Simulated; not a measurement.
Structure: CsTaWO6 (Imma) from a database of computed structures, at its r2SCAN minimum. The symmetry is Imma (No. 74, orthorhombic); a = 7.310 Å, b = 7.375 Å, c = 10.402 Å in the conventional setting, 15.58 Å³ an atom. Cs has 18 O at 3.21–3.75 Å; Ta has 6 O at 1.96–1.98 Å; W has 6 O at 1.90–1.92 Å; O has 2 W at 1.92 Å and 3 Cs at 3.33–3.75 Å; O has 2 Ta at 1.96 Å and 3 Cs at 3.21–3.72 Å; O has 1 W at 1.90 Å and 1 Ta at 1.98 Å and 3 Cs at 3.27–3.74 Å.

```cif
data_structure
_symmetry_space_group_name_H-M 'Imma'
_symmetry_Int_Tables_number 74
_cell_length_a 7.3103
_cell_length_b 7.3750
_cell_length_c 10.4016
_cell_angle_alpha 90.000
_cell_angle_beta 90.000
_cell_angle_gamma 90.000
_cell_volume 560.79
loop_
_atom_site_label
_atom_site_type_symbol
_atom_site_symmetry_multiplicity
_atom_site_Wyckoff_symbol
_atom_site_fract_x
_atom_site_fract_y
_atom_site_fract_z
_atom_site_occupancy
Cs1 Cs 4 e 0.00000 0.75000 0.87242 1
Ta1 Ta 4 b 0.50000 0.50000 0.00000 1
W1 W 4 d 0.75000 0.25000 0.75000 1
O1 O 4 e 0.00000 0.25000 0.80755 1
O2 O 4 e 0.50000 0.75000 0.93654 1
O3 O 16 j 0.68945 0.93147 0.12756 1
```

The questions ask for values computed with a PAW code on this geometry. The values are computed, non-magnetic, and not measurements.

Given (6×6×6 mesh): The PBE gap is indirect, 2.96 eV (Γ–Y₀ (0.90 of the way from Γ) to Γ), below the direct gap of 3.06 eV at X.

(1) How does the gap change from PBE to PBE+SOC (6×6×6)?

(2) What does r2SCAN give for the gap (6×6×6 mesh)?

(3) What does HSE06 give for the gap (4×4×4 mesh)?

(4) How strongly does the crystal screen a field with clamped ions (r2SCAN)?

(5) What do these levels agree on?

## Answers

(1) The PBE+SOC gap is indirect, 2.85 eV (Γ–Y₀ (0.92 of the way from Γ) to Γ), below the direct gap of 2.98 eV at X. The gap differs by -0.11 eV from PBE's.

(2) r2SCAN gives an indirect gap of 3.26 eV, from Γ–Y₀ (0.92 of the way from Γ) to Γ; the least direct gap is 3.36 eV at X. The gap differs by +0.30 eV from PBE's.

(3) HSE06 gives an indirect gap of 4.22 eV, from Γ–Y₀ (0.92 of the way from Γ) to Γ; the least direct gap is 4.33 eV at X. The gap differs by +1.26 eV from PBE's.

(4) The electronic dielectric tensor ε∞ is 4.98, 4.74 and 4.82 along x, y and z. Born charges, averaged over directions: Cs +1.40, Ta +8.44, W +9.37, O -3.32 to -3.16 e. The program notes that the ground state's band table doesn't vouch for all the bands that the response reads.

(5) r2SCAN covers 23 % of the step from PBE to HSE06. For gaps to 0.1 eV, spin-orbit coupling (up to 0.11 eV here) has to be included. All these functionals give a gap of the same kind, indirect.

Only the levels marked +SOC include spin-orbit coupling.

Where an edge lies off the special points, it is a point of the mesh or the k point where a search put PBE's edge or least direct gap, reused for the other functionals, whose own edges may lie a little apart.

Timing: 8 timed runs behind this (inputs of 18 atoms) took 23 s to 3.8 min of wall time each (median 42 s), on one NVIDIA H100 GPU, with 4 threads of AMD EPYC 7R13 (Zen 3). Of these: PBE band structure, 23 s; r2SCAN single point, 24 s; r2SCAN relaxation, 40 s; PBE relaxation, 43 s; HSE06 single point, 3.3 min. The times give a sense of scale, and aren't a controlled comparison. The hosts were shared, so the times are rough. The program was a development build.
